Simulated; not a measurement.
## TaCuN2: the effect of functional

The system is TaCuN2.

```
Ta Cu N
1.0
     1.56800    0.90529    5.81267
    -1.56800    0.90529    5.81267
     0.00000   -1.81057    5.81267
Ta Cu N
1 1 2
Direct
  0.50000 0.50000 0.50000
  0.00000 0.00000 0.00000
  0.88100 0.88100 0.88100
  0.11900 0.11900 0.11900
```

Alike in all runs:

```yaml
Program: an electronic-structure code
Task: band structure
Potentials_or_basis: all-electron LAPW, scalar-relativistic
Basis_error_allowed: 0.002 eV/atom
k_mesh: 10 × 10 × 10
Occupations: fermi-dirac, width 0.05 eV
Spin: no spin polarisation
```

```csv
functional,cutoff,gap on the mesh (eV),pressure (GPa),largest force (eV/Å)
LDA,415 eV (chosen from the basis error),0.92,12.3,6.28
PBEsol,414 eV (chosen from the basis error),0.94,17.3,6.38
r2SCAN,415 eV (chosen from the basis error),?,?,?
```

What does the run with functional r2SCAN give?

gap on the mesh 1.32 eV; pressure 20.7 GPa; largest force 6.69 eV/Å.

Caveats: spin-orbit coupling is left out, which moves the levels of the heavy elements; forces of over 1 eV/Å show positions far from the minimum, so gaps and moduli don't describe the material at rest.

A k mesh can miss the band edges.

Runs at the PBE level aren't shown here.

Wall-clock times with 4 atoms in the input: PBEsol band structure, 35 s; LDA band structure, 44 s; r2SCAN band structure, 45 s. They ran on 2 threads of Intel Xeon 6975P-C (Granite Rapids). This isn't a like-for-like benchmark. The hosts were shared, and the program was a development build.
